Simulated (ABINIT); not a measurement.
Runs of ABINIT 10.8.3 (patched build) on HfTe2. Symmetry: P-3m1, No. 164, trigonal system. The conventional cell has a = 3.992 Å, b = 3.992 Å, c = 7.032 Å, α = 90.00°, β = 90.00°, γ = 120.00°. Around Hf (site symmetry -3m) lie 6 Te at 2.89 Å. Around Te (site symmetry 3m) lie 3 Hf at 2.89 Å. The cell is a database's computed one.

```tsv
task	level	potentials or basis	k mesh	cutoff (eV)	fine-grid cutoff	gap on the mesh (eV)	pressure (GPa)	largest force (eV/Å)
band structure	LDA-PZ	JTH PAW LDA v2.0	8 × 8 × 4	463	925.187 eV	none	(b)	0.22
single point	LDA	JTH PAW LDA v2.0	6 × 6 × 3	463	925.187 eV	none	-3.9	0.21
single point	r2SCAN	JTH PAW PBE v2.0	6 × 6 × 3	626	1224.51 eV	none	(a)	0.03
band structure	PBEsol	JTH PAW PBE v2.0	8 × 8 × 4	517	1034.03 eV	none	-2.0	0.01
band structure	BLYP	JTH PAW PBE v2.0	8 × 8 × 4	517	1034.03 eV	none	3.9	0.37
```

Alike in all rows: no spin polarisation; cell as given; smearing fermi-dirac 0.05 eV.

Q: Estimate the missing entries.

A: (a) 0.6; (b) -3.8.

Caveats: spin-orbit coupling is left out, which moves the levels of the heavy elements (some runs); the PAW data sets were made with another functional, which shifts forces and pressure a little (some runs); this functional lacks dispersion, which binds the layers, so the pressure and a relaxed spacing across them are unreliable (some runs).

A k mesh can miss the band edges, and the runs leave out spin-orbit coupling on Hf, Te.

A gap of «none» marks a metal or a gap under the smearing width.

Runs at the PBE level aren't shown here.

Wall-clock times with 3 atoms in the input: LDA single point, 21 s; LDA-PZ band structure, 2 min; PBEsol band structure, 2.1 min; r2SCAN single point, 2.1 min; BLYP band structure, 2.2 min. They ran on one thread of Arm Neoverse V1. Launch command: `abinit run.abi > log 2>&1`. Each time covers all that its run computed. The hosts were shared, so the times are rough.
